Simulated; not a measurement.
TlSn under changes of volume

One of the cells (28.582 Å³/atom); the others are scaled copies at fixed shape and fractional positions:

```
CELL_PARAMETERS angstrom
3.61473 0.00000 0.00000
0.00000 3.61473 0.00000
0.00000 0.00000 4.37500
ATOMIC_POSITIONS crystal
Tl 0.00000 0.00000 0.00000
Sn 0.50000 0.50000 0.50000
```

| Property | Result |
| --- | --- |
| Program | unnamed code |
| Functional | PBE |
| Potentials or basis | built-in PAW |
| Cutoff | 420 eV (not typed: the program's choice for these potentials) |
| k mesh | 7 × 7 × 6 |
| Occupations | fermi-dirac, width 0.05 eV |
| Spin | no spin polarisation |

```csv
volume (Å³/atom),energy over the lowest point (meV/atom),pressure (GPa)
26.868,30.81,4.2
27.439,17.92,3.1
28.011,?,?
28.582,3.08,1.2
29.154,0.26,0.4
29.726,0.00,-0.2
30.297,1.99,-0.8
```

Question: What does the run at 28.011 Å³/atom give?

Answer: Energy over the lowest point 8.83 meV/atom; pressure 2.1 GPa.

Worked out: A Birch-Murnaghan fit of order 3 (a polynomial in V^(-2/3)) to the other rows has its minimum at 29.50 Å³/atom with B0 = V·E''(V) = 34 GPa and B' = 5.9 at fixed shape and positions, which overstates the stiffness. It gives 8.82 meV/atom at 28.011 Å³/atom, against the run's 8.83, and -dE/dV = 2.1 GPa, against 2.1.

Energies are extrapolated to zero smearing.

Run times: 7 timed runs behind this (PBE single point; inputs of 2 atoms) needed 0.96 to 1.5 s of wall time each (median 1.1 s), on 2 threads of Arm Neoverse V2. Launch command: `dft run input.yaml --threads 2 --pin off --max-ram 5120MiB --backend cpu --events-out ev --progress --plain --runs-dir out`. The hosts were shared, so the times are rough. The program was a development build.
